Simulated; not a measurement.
A crystal relaxed with r2SCAN has space group I-4 (No. 82) and a = 5.810 Å, c = 10.830 Å.

| atom | site | x | y | z |
| --- | --- | --- | --- | --- |
| Cd | 2a | 0.0000 | 0.0000 | 0.0000 |
| Xx | 2c | 0.0000 | 0.5000 | 0.2500 |
| Xx | 2b | 0.5000 | 0.5000 | 0.0000 |
| Se | 8g | 0.2721 | 0.2633 | 0.1376 |

With r2SCAN the gap is 1.95 eV and direct, at Γ. HSE06 gives a direct gap of 2.40 eV at Γ. With PBE the gap is 1.47 eV and direct, at Γ. Meshes: r2SCAN 6×6×6, HSE06 4×4×4, PBE 6×6×6.

Task: Which element is Xx?
A. In
B. Ga
C. Al
D. B

Result: B. Xx is Ga: CdGa₂Se₄ (started from an entry of an open crystallographic database). Cd is surrounded by 4 Se at 2.66 Å; Ga is surrounded by 4 Se at 2.42 Å; Se is surrounded by 2 Ga at 2.42 Å and 1 Cd at 2.66 Å.

Spin-unpolarised throughout; all numbers are computed.

Spin-orbit coupling is left out.

Run times: 7 timed runs behind this (inputs of 7 atoms) needed 8.5 s to 3.1 min of wall time each (median 35 s), on 4 threads of Intel Xeon Platinum 8375C (Ice Lake). The hosts were shared, and the program was a development build.
